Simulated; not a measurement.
## K₃YV₂O₈ — field gradients at the nuclei

The cell is a computed structure from the Materials Project (it need not be an observed phase), ions relaxed with PBE at fixed cell.

```cif
data_K3YV2O8
_symmetry_space_group_name_H-M 'P-3m1'
_symmetry_Int_Tables_number 164
_cell_length_a 6.0214
_cell_length_b 6.0214
_cell_length_c 7.8169
_cell_angle_alpha 90.000
_cell_angle_beta 90.000
_cell_angle_gamma 120.000
loop_
_atom_site_label
_atom_site_type_symbol
_atom_site_symmetry_multiplicity
_atom_site_Wyckoff_symbol
_atom_site_fract_x
_atom_site_fract_y
_atom_site_fract_z
K1 K 2 d 0.3333 0.6667 0.7018
K3 K 1 a 0.0000 0.0000 0.0000
Y Y 1 b 0.0000 0.0000 0.5000
V V 2 d 0.3333 0.6667 0.2515
O7 O 2 d 0.3333 0.6667 0.0389
O9 O 6 i 0.1755 0.8245 0.3277
```

One atom of each set is listed.

Level of theory: DFT, PBE, plane waves and PAW, scalar-relativistic, 420 eV cutoff, Γ-centred 5×5×3 k-points, Fermi–Dirac smearing 0.02 eV.

V_zz is the principal component of the electric field gradient with the largest magnitude, η = (V_xx − V_yy)/V_zz and C_Q = eQV_zz/h.

41K: I = 3/2, Q = 73.40 mb; ⁵¹V: I = 7/2, Q = -52.00 mb; 17O: I = 5/2, Q = -25.58 mb. Q values from Pyykkö, Mol. Phys. 116, 1328 (2018).

Q: Which values are expected at the nuclei?

A: 

```
site  atoms                                                        first shell  V_zz (10²¹ V/m²)     η  C_Q (MHz)
  K1      2                                  1 O at 2.64 Å; also 6 O at 3.02 Å             -0.34  0.00     -0.596
  K3      1                                                12 O at 3.15–3.49 Å             -0.99  0.00      -1.75
   Y      1                                                      6 O at 2.27 Å             -1.54  0.00          –
   V      2                                                 4 O at 1.66–1.75 Å             -2.23  0.00       2.81
  O7      2                                  1 V at 1.66 Å; also 1 K at 2.64 Å              0.28  0.00     -0.175
  O9      6  1 V at 1.75 Å, 1 Y at 2.27 Å, angle 164°; also 3 K at 3.02–3.15 Å             -1.93  0.87       1.20
```

An axis of threefold or higher order runs through K1, K3, Y, V and O7, so V_zz lies along it and η is zero.

Y has no stable isotope with a ground-state quadrupole moment in the table, so no C_Q is given.

Without spin–orbit coupling (the program notes it for Y) the gradients can shift by some per cent, and by up to a factor of two, as the program warns.

Time and hardware: the run behind this (14 atoms in its input) took 23 s on one thread of Intel Xeon 6975P-C (Granite Rapids). Launch command: `dft run input.yaml --threads 1 --pin off --max-ram 2560MiB --backend cpu --events-out ev --progress --plain --runs-dir out`. The host was shared, so the time is rough. The program was a development build.
